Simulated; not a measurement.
## Relativistic treatment of HfOs

```xyz
2
Lattice="3.2390 0.0000 0.0000 0.0000 3.2390 0.0000 0.0000 0.0000 3.2390" Properties=species:S:1:pos:R:3 pbc="T T T"
Hf    0.0000    0.0000    0.0000
Os    1.6195    1.6195    1.6195
```

Atoms are numbered in the order listed.

The cell is COD entry 1523505, as deposited and not checked against the literature; nothing was relaxed.

One fixed cell is solved with PBE by PAW (frozen-core files) under different relativistic treatments. Pressure is positive in compression.

Sampling and basis: a Γ-centred 13×13×13 k mesh, Fermi–Dirac smearing of 0.08 eV, cutoff 420 eV, no spin polarisation.

```tsv
setting	P (GPa)	lowest level at Γ above −25 eV, from the valence-band top or, without a gap, the Fermi level (eV)
scalar-relativistic	4.63	?
with spin–orbit coupling	4.67	?
```

(1) Give the missing entry: row "with spin–orbit coupling", column "lowest level at Γ above −25 eV, from the valence-band top or, without a gap, the Fermi level (eV)".

(2) Give the missing entry: row "scalar-relativistic", column "lowest level at Γ above −25 eV, from the valence-band top or, without a gap, the Fermi level (eV)".

## Answers

(1) -12.41.

(2) -11.63.

Cost: of two timed runs behind this (inputs of 2 atoms), the shorter needed 20 s of wall time and the longer 32 s, on one thread (processor not recorded). The program was a development build.
